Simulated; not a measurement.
Al2O3:

```
Al O
1.0
     2.39880    1.38495    4.46271
    -2.39880    1.38495    4.46271
     0.00000   -2.76990    4.46271
Al O
4 6
Direct
  0.69320 0.69320 0.69320
  0.30680 0.30680 0.30680
  0.50000 0.50000 0.50000
  0.00000 0.00000 0.00000
  0.10797 0.39604 0.72036
  0.27964 0.89203 0.60396
  0.60396 0.27964 0.89203
  0.39604 0.72036 0.10797
  0.72036 0.10797 0.39604
  0.89203 0.60396 0.27964
```

Measurements of this composition are mostly on another form, of space group No. 167.

Below is the output of the program for this cell. Logs are shortened: lines on timing, memory, paths and dates and some standing lists are left out, and cuts for length are marked.

```text
Warning: RAYON_NUM_THREADS=4 ignored (pool sized by the plan → 4); use --threads N
Engine: dft, aarch64-unknown-linux-gnu
Pseudopotentials: kind: paw
Pseudopotential: Al, paw, valence charge 3, recommended cutoff 420 eV (normal), Al.paw
Pseudopotential: O, paw, valence charge 6, recommended cutoff 420 eV (normal), O.paw
Functional definition: PBE
  parameter kappa = 0.804
  parameter beta = 0.06672455060314922
  exchange = pbe_x(kappa = kappa, mu = beta*pi^2/3)
  correlation = pbe_c(beta = beta)
Crystal: 10 atoms, lattice volume = 88.956 Å³
Basis set: ecut = 420 eV, 1725 PW (Γ), exchange–correlation on 72×72×72 points (8 copies of the dense FFT grid, shifted against one another)
Bands: 34, of which v1, the nominal top of the filled ones, is band 24 counted from 1 (23 counted from 0)
Symmetry: 6 space group operations
Space group: R-3 (ITA 148), of the structure as read, at distance tolerance 4.5e-5 Å
k-points: 294 of 1728
Non-local potential: Al, projectors of the file, l = 0: 2, l = 1: 2, l = 2: 1
Non-local potential: O, projectors of the file, l = 0: 2, l = 1: 2, l = 2: 1
PAW form: soft (Blöchl's): semilocal exchange-correlation on the pseudo side does not see the compensation charge
PAW one-centre angular grid: Al, 110 points (default); XC on 64 Gauss nodes
PAW one-centre angular grid: O, 110 points (default); XC on 64 Gauss nodes
Initial density: superposition of atomic densities (neutral atoms: chi_scale 0, normalization atom), corrected by the library's trained network
Initial wavefunctions: pseudopotential atomic-orbital guess
Functional: x = pbe(κ = 0.804, μ = 0.2195149727645171), c = pbe(β = 0.06672455060314922)
SCF iter   1: F=—  HF=-5568.889844 eV  |F-HF|=—  |Δ(HF+E_count)|=         —  Δρ=2.19e-3  dr2=2.40e-3  ethr=1.77e-3  ⟨swp⟩=7.5  Hψ=54405  notcnv=0  defer=128
preconditioner: auto → Resta (q_TF=auto, 2.462 Å⁻¹)  ε∞=3.5  [insulator: Δε(μ)=6.058 eV  Ē_g=17.409 eV  σ=0.050 eV  W_gap=1.00  n_scr=20 (ndim 8)  ℏωp=27.3 eV  f_vac=0.004  D(μ)=0.00/eV (n_scr^D=0)  ε∞_Penn≈3.5]
SCF iter   2: F=—  HF=-5568.890661 eV  |F-HF|=—  |Δ(HF+E_count)|=   8.17e-4  Δρ=1.16e-3  dr2=6.62e-4  ethr=5.01e-6  ⟨swp⟩=2.0  Hψ=19275  notcnv=0  defer=563
SCF iter   3: F=—  HF=-5568.891175 eV  |F-HF|=—  |Δ(HF+E_count)|=   5.14e-4  Δρ=2.51e-4  dr2=4.02e-5  ethr=1.38e-6  ⟨swp⟩=2.0  Hψ=14215  notcnv=0  defer=563
SCF iter   4: F=—  HF=-5568.891200 eV  |F-HF|=—  |Δ(HF+E_count)|=   2.52e-5  Δρ=8.18e-5  dr2=4.51e-6  ethr=8.37e-8  ⟨swp⟩=2.0  Hψ=14491  notcnv=0  defer=563
SCF iter   5: F=—  HF=-5568.891203 eV  |F-HF|=—  |Δ(HF+E_count)|=   2.23e-6  Δρ=3.12e-5  dr2=6.41e-7  ethr=9.40e-9  ⟨swp⟩=2.0  Hψ=14235  notcnv=0  defer=563
SCF iter   6: F=-5568.891203 eV  HF=-5568.891203 eV  |F-HF|=4.33e-8  |Δ(HF+E_count)|=   2.23e-8  Δρ=6.26e-6  dr2=2.47e-8  ethr=2.08e-10  ⟨swp⟩=16.0  Hψ=77643  notcnv=0
SCF 1 converged in 6 iterations: F = -5568.891203 eV  dr2 = 2.47e-8
  greatest PAW one-centre occupation: 0.860 electrons in one spin orbital (limit 2), on the O atom at site 9 (counted from 0), in its partial waves of l = 0
SCF converged after 6 iterations
Free energy (F): -5568.891203 eV
Harris-Foulkes:  -5568.891203 eV  (|F-HF|=4.33e-8)
Internal energy: -5568.891203 eV  (E = F + TS)
E sigma→0 (E₀):  -5568.891203 eV
Fermi energy:    10.145406 eV
--- Per-component energies (eV) ---
  E_band       = 33.629218
  E_kinetic    = 1184.864497
  E_local      = -2145.318140  (includes V_loc(G=0)·N_el)
  E_nonlocal   = 324.667911
  E_hartree    = 800.318074
  E_xc         = -614.061094
  E_vxc        = -697.607636  (∫ρ·V_xc dr)
  E_paw        = -2822.007376  (= ΣΔE_a)
  E_vpaw       = -233.629749  (= ΣTr[D̂ρ^β])
  E_aug_tail   = 0.015196  (compensation charges beyond the density's cutoff)
  E_ewald      = -2297.370271
  E_smearing   = -0.000000  (= −TS)
  E_closure    = -0.000000  (closes the sum)
  Σ components = -5568.891203   (vs F -5568.891203, Δ=0.00e0)
--- Forces (eV/Å), atoms counted from 1 ---
  atom   1  Al    -0.00000000     0.00000000     0.04785470
  atom   2  Al     0.00000000    -0.00000000    -0.04785470
  atom   3  Al     0.00000000     0.00000000     0.00000000
  atom   4  Al     0.00000000     0.00000000    -0.00000000
  atom   5  O      0.02117946    -0.09132747     0.23055699
  atom   6  O     -0.06850218    -0.06400569    -0.23055699
  atom   7  O      0.08968164    -0.02732179    -0.23055699
  atom   8  O     -0.08968164     0.02732179     0.23055699
  atom   9  O      0.06850218     0.06400569     0.23055699
  atom  10  O     -0.02117946     0.09132747    -0.23055699
  max |Σ_I F_I| component: 5.55e-17 eV/Å
--- Stress (GPa, compression-positive) ---
        8.103286       0.000011      -0.000000
       -0.000011       8.103286      -0.000000
       -0.000000      -0.000000       7.862970
  P = ⅓ Tr σ = 8.0232 GPa (80.232 kbar)
--- Band table (eV; the first three rows and the last of 294) ---
  k-point 0: bands = ["-12.2188", "-9.8385", "-9.4983", "-9.4983", "-9.4842", "-9.4842", "0.3720", "1.4871", "1.9080", "1.9080", "2.1928", "2.5146", "2.5146", "3.9200", "4.1976", "5.5944", "5.5944", "5.9977", "5.9977", "6.2096", "6.2096", "6.9390", "6.9650", "6.9650", "13.0524", "16.0195", "17.9031", "18.7213", "18.7213", "18.7820", "19.4023", "19.7838", "19.7838", "20.1761"]
  k-point 1: bands = ["-12.1843", "-9.8434", "-9.6057", "-9.5766", "-9.4273", "-9.4117", "0.3927", "1.4393", "1.7792", "1.8813", "2.4115", "2.4737", "2.6518", "4.0167", "4.3217", "5.4765", "5.5555", "5.9664", "6.0072", "6.1339", "6.1698", "6.8531", "6.9463", "6.9652", "13.2181", "16.1335", "17.7074", "18.5746", "18.6914", "18.8722", "19.2177", "19.7829", "20.0604", "20.1335"]
  k-point 2: bands = ["-12.0821", "-9.9117", "-9.7081", "-9.6632", "-9.4009", "-9.3561", "0.4544", "1.3055", "1.6968", "1.8612", "2.3572", "2.8503", "2.9570", "4.2631", "4.6204", "5.1995", "5.3848", "5.8246", "5.9310", "6.0316", "6.0885", "6.6496", "6.9181", "6.9655", "13.6590", "16.4346", "17.3731", "18.2001", "18.5033", "18.7768", "19.2911", "19.6414", "20.0268", "20.4200"]
  k-point 293: bands = ["-11.8187", "-10.4818", "-9.5787", "-9.5787", "-9.4208", "-9.4208", "0.9654", "1.6866", "2.4682", "2.4682", "2.6225", "2.6225", "3.1363", "3.9055", "4.0384", "4.9813", "5.0506", "5.0506", "5.5950", "5.5950", "6.1750", "6.1750", "6.9168", "6.9168", "15.2820", "15.3807", "17.5774", "18.5731", "19.4001", "19.4697", "19.4697", "19.6234", "19.8471", "19.8471"]
```

What input gives this log?

Single point with PBE, no spin polarisation. The files as run (others can give the same):

input.yaml
```yaml
crystal:
  lattice:
    - [2.3988000139, 1.3849478338, 4.4627087]
    - [-2.3988000139, 1.3849478338, 4.4627087]
    - [0.0, -2.7698956675, 4.4627087]
  atoms:
    - { symbol: Al, position: [0.69319815, 0.69319815, 0.69319815] }
    - { symbol: Al, position: [0.30680185, 0.30680185, 0.30680185] }
    - { symbol: Al, position: [0.5, 0.5, 0.5] }
    - { symbol: Al, position: [0.0, 0.0, 0.0] }
    - { symbol: O, position: [0.10797252, 0.39603771, 0.72036147] }
    - { symbol: O, position: [0.27963853, 0.89202748, 0.60396229] }
    - { symbol: O, position: [0.60396229, 0.27963853, 0.89202748] }
    - { symbol: O, position: [0.39603771, 0.72036147, 0.10797252] }
    - { symbol: O, position: [0.72036147, 0.10797252, 0.39603771] }
    - { symbol: O, position: [0.89202748, 0.60396229, 0.27963853] }
hamiltonian:
  xc: pbe
  pseudopotentials: { kind: paw }
kpoints:
  mp_grid: { grid: [12, 12, 12] }
scf:
  occupations: { method: fermi_dirac, width: 0.05 }
output:
  forces: true
  stress: true
  eigenvalues: true
  write_density: true
  write_potential: true
  elf: true
  volumetric_format: npy
```

Potentials or basis: built-in PAW.
Command:
```console
$ dft run input.yaml --threads 4 --pin off --max-ram 11264MiB --backend cpu --events-out ev --progress --plain --runs-dir out
```

Caveat: the pressure holds a Pulay correction of +0.8 GPa for the finite cutoff.

Run time: the PBE single point behind this (10 atoms in its input) took 14 s of wall time on 4 threads of Arm Neoverse V2, with a peak memory of 0.85 GiB. The host was shared with other jobs. The program was a development build.
